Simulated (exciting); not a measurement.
A run of exciting sodium:

File input.xml:

```xml
<input>
  <title>TePd</title>
  <structure speciespath="./" tshift="false">
    <crystal scale="1">
      <basevect>7.846331842059 0.000000000000 0.000000000000</basevect>
      <basevect>-3.923165921029 6.795122701834 0.000000000000</basevect>
      <basevect>0.000000000000 0.000000000000 10.718337606265</basevect>
    </crystal>
    <species speciesfile="Te.xml" rmt="2.3">
      <atom coord="0.666666666700 0.333333333300 0.750000000000"/>
      <atom coord="0.333333333300 0.666666666700 0.250000000000"/>
    </species>
    <species speciesfile="Pd.xml" rmt="2.3">
      <atom coord="0.000000000000 0.000000000000 0.500000000000"/>
      <atom coord="0.000000000000 0.000000000000 0.000000000000"/>
    </species>
  </structure>
  <groundstate do="fromscratch" ngridk="7 7 5" rgkmax="9" gmaxvr="14" lmaxapw="10" lmaxmat="10" lmaxvr="8" xctype="GGA_PBE" stype="Fermi Dirac" swidth="0.00183747" nempty="22" ValenceRelativity="iora*" epsengy="1e-05" epspot="1e-05" maxscl="60" outputlevel="low"/>
  <properties>
    <bandstructure>
      <plot1d>
        <path steps="80">
          <point coord="0 0 0" label="G"/>
          <point coord="0.5 0 0" label="M"/>
          <point coord="0.3333333333 0.3333333333 0" label="K"/>
          <point coord="0 0 0" label="G"/>
          <point coord="0 0 0.5" label="A"/>
          <point coord="0.5 0 0.5" label="L"/>
          <point coord="0.3333333333 0.3333333333 0.5" label="H"/>
          <point coord="0 0 0.5" label="A" breakafter="true"/>
          <point coord="0.5 0 0.5" label="L"/>
          <point coord="0.5 0 0" label="M" breakafter="true"/>
          <point coord="0.3333333333 0.3333333333 0" label="K"/>
          <point coord="0.3333333333 0.3333333333 0.5" label="H"/>
        </path>
      </plot1d>
    </bandstructure>
    <dos nwdos="300" winddos="-0.6 0.5" inttype="tetra" ngrdos="100" nsmdos="2"/>
  </properties>
</input>
```

Potentials or basis: all-electron LAPW+lo, shipped species files, valence relativity iora*.

Launch:

```sh
$ OMP_NUM_THREADS=1 exciting_smp
```

Hardware: 1 thread of Arm Neoverse V1, with other jobs on the host.

Task: How long does it take, and how much memory?

Result: It took 9.1 min on 1 thread of Arm Neoverse V1 (shared host), peak memory 0.21 GiB. Counts: scf iterations 17.
